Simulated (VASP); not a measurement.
A run of VASP 6.6.1:

File INCAR:

```
PREC = Accurate ; ENCUT = 520
EDIFF = 1E-7 ; ISMEAR = -1
SIGMA = 0.05 ; LREAL = False
LASPH = True ; NELM = 60
ALGO = Normal ; ISIF = 2
LWAVE = False ; LCHARG = False
GGA = PE ; NBANDS = 18
```

The input KPOINTS:

```
regular mesh
0
Gamma
  10 10 10
```

Contents of POSCAR:

```
TiPt
1.0
    3.1805875269      0.0000000000      0.0000000000
    0.0000000000      3.1805875269      0.0000000000
    0.0000000000      0.0000000000      3.1805875269
Ti Pt
1 1
Direct
    0.5000000000      0.5000000000      0.5000000000
    0.0000000000      0.0000000000      0.0000000000
```

Potentials or basis: VASP PAW PBE potentials, release 64 (Ti_sv, Pt).

The run is started by

```sh
$ cat potpaw_PBE.64/Ti_sv/POTCAR potpaw_PBE.64/Pt/POTCAR > POTCAR
$ mpirun -np 1 vasp_std > vasp.out
```

Hardware: 1 thread of Intel(R) Xeon(R) Platinum 8488C (Sapphire Rapids), with other jobs on the host.

**Question.** Estimate the wall time of this run.

**Answer.** Wall time 18 s on 1 thread of Intel(R) Xeon(R) Platinum 8488C (Sapphire Rapids) (shared host), peak memory 0.16 GiB. Counts: scf iterations 16, k points 56.
